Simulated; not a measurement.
## CuCl: the gap under strain

CuCl, P6_3mc, a = 3.818 Å, c = 6.324 Å. This isn't the usual stable structure of the compound. The program: PBE, PAW, 420 eV, Γ-centred 12×12×6 mesh on 4 atoms, Gaussian smearing 0.02 eV; no spin polarisation. Series: equal strain along all axes, cell held, atoms relaxed; x is the strain in per cent. The gap is sought over the whole zone.

| x (%) | gap y (eV) |
| --- | --- |
| -4.5 | ? |
| -3.0 | 0.748 |
| -1.5 | 0.648 |
| 0.0 | 0.559 |
| 1.5 | 0.481 |
| 3.0 | 0.413 |
| 4.5 | 0.355 |

Q: Fit y = E0 + c1 x + c2 x² to the other rows, give the deformation potential for this strain, and predict the missing gap.

A: Least squares on the rows shown. y = 0.5593 − 0.05584 x + 0.002333 x². The deformation potential is 100 c1 = -5.58 eV per unit strain of each axis, or a third of that, -1.86 eV, as the usual dE_g/d ln V. At x = -4.5 the fit asked for gives 0.858 eV. The run gave 0.860 eV, so the fit is 0.002 eV too low, a small miss on the scale of the series.

Semilocal functionals give gaps under the measured ones; changes of the gap mostly carry over better.

Run times: 14 of the runs behind this (inputs of 4 atoms) needed 14 to 31 s of wall time each (median 19 s), on one thread of Arm Neoverse V2. Among them: PBE single point, 14 s; PBE relaxation (6 runs), 23 to 31 s each. Each time covers all that its run computed. The hosts were shared with other jobs. The program was a development build.
